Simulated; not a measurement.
## Which element?

Cell vectors (Å):

```
0.0000 2.7634 2.7634
2.7634 0.0000 2.7634
2.7634 2.7634 0.0000
```

| atom | a | b | c |
| --- | --- | --- | --- |
| Y | 0.5000 | 0.5000 | 0.5000 |
| X | 0.0000 | 0.0000 | 0.0000 |

Method: r²SCAN, all-electron LAPW, scalar-relativistic. k mesh 14×14×14, strains of ±0.005, Fermi-Dirac smearing of 0.080 eV.

Elastic constants of a crystal by Kohn-Sham DFT: slopes of the stress over finite engineering strains of the given cell, Voigt indices, Cartesian axes as in the cell vectors.

```
index  elastic (GPa)
   11            242
   12           27.9
   44           26.1
```

**Question.** All X atoms are one element. Which one was computed?

**Answer.** S; the crystal is YS (Fm-3m).

Keep in mind: responses of metals move with mesh and smearing; the softest shear constant rests on one k mesh, and a soft shear can herald a distortion on cooling.

Run time: the r2SCAN elastic-constant run behind this (2 atoms in its input) took 7.7 min on one thread of Arm Neoverse V2, with a peak memory of 1 GiB. The host was shared with other jobs. The program was a development build.
